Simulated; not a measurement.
The elements of this relaxed crystal are hidden behind letters.

```
lattice vectors (Å)
   4.2982    0.0000    0.0000
   0.0000    4.2982    0.0000
   0.0000    0.0000    4.2982
fractional positions
X 0.2500 0.2500 0.2500
X 0.2500 0.7500 0.7500
X 0.7500 0.7500 0.2500
X 0.7500 0.2500 0.7500
Z 0.0000 0.0000 0.0000
Z 0.5000 0.5000 0.5000
```

Method: DFT PBE, scalar-relativistic, plane waves, PAW. The final run on the 6-atom cell used 420 eV, a Γ-centred 8×8×8 mesh, 0.02 eV smearing and no spin polarisation.

| Quantity | Value |
| --- | --- |
| Space group | Pn-3m (No. 224) |
| Conventional cell | a = 4.298 Å |
| Volume per atom | 13.23 Å³ |
| Density | 5.98 g/cm³ |
| Energy over the elements | −0.392 eV/atom |
| Gap on the 8×8×8 mesh of the 6-atom cell | 0.48 eV |

Energies are uncorrected and count from the elements' standard states at the same level.

Task: X is a d-block element of period 4 and Z is a p-block element of period 2. Which elements are they?

Result: X = Cu, Z = O, so the formula is Cu2O, here in the cuprite type. Density times volume gives a mean mass of 5.98 × 13.23/1.6605 = 47.6 u per atom, and this set has 47.7 u. Cu is surrounded by 2 O at 1.86 Å; around O lie 4 Cu at 1.86 Å. Other sets within the hints have nearly the same mass, so mass alone doesn't settle it; this one was computed.

Kohn–Sham gaps at this level usually fall short of measured ones. No Hubbard U is applied to the 3d shell of Cu. A later test with randomly moved atoms came back to the same energy, though modes that don't fit the test's cell weren't probed.

Wall time of the runs with 6 atoms in the input, where recorded: PBE single point, 13 s; PBE cell relaxation, 59 s. They ran on one thread of Arm Neoverse V2. Launch command: `dft run input.yaml --threads 1 --pin off --max-ram 2560MiB --backend cpu --events-out ev --progress --plain --runs-dir out`. The times give a sense of scale, and aren't a controlled comparison. The hosts were shared, and the program was a development build.
